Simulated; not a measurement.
TaF3:

```
Ta F
1.0
     3.90120    0.00000    0.00000
     0.00000    3.90120    0.00000
     0.00000    0.00000    3.90120
Ta F
1 3
Direct
  0.00000 0.00000 0.00000
  0.00000 0.00000 0.50000
  0.00000 0.50000 0.00000
  0.50000 0.00000 0.00000
```

Base run:

- Program: an electronic-structure code
- Functional: PBE
- Potentials or basis: PseudoDojo stringent (PBE files)
- Cutoff: 1796 eV
- Density cutoff: 7184 eV
- k mesh: 7 × 7 × 7
- Occupations: fermi-dirac, width 0.05 eV
- Spin: no spin polarisation

Its results: band gap on the k mesh none (metal or under the smearing width); pressure 25.0 GPa.

Question: After a change of settings the same cell gave: band gap on the k mesh none (metal or under the smearing width); pressure 25.7 GPa. Which change was it?
A. potentials or basis from PseudoDojo stringent (PBE files) to built-in PAW earlier set; cutoff from 1796 eV to 1050 eV (not typed: the program's choice for these potentials)
B. potentials or basis from PseudoDojo stringent (PBE files) to SPMS NC; cutoff from 1796 eV to 1007 eV (not typed: the program's choice for these potentials); valence electrons from 48 to 34
C. potentials or basis from PseudoDojo stringent (PBE files) to PseudoDojo standard (PBE files); cutoff from 1796 eV to 1143 eV; density cutoff from 7184 eV to 4572 eV; valence electrons from 48 to 34

Answer: A.

Timing: 8 timed runs behind this (PBE single point; inputs of 4 atoms) took 1 to 9.8 s of wall time each (median 7 s), on 2 threads of Arm Neoverse V1. Launch command: `dft run input.yaml --threads 2 --pin off --max-ram 5632MiB --backend cpu --events-out ev --progress --plain --runs-dir out`. The hosts were shared with other jobs. The program was a development build.
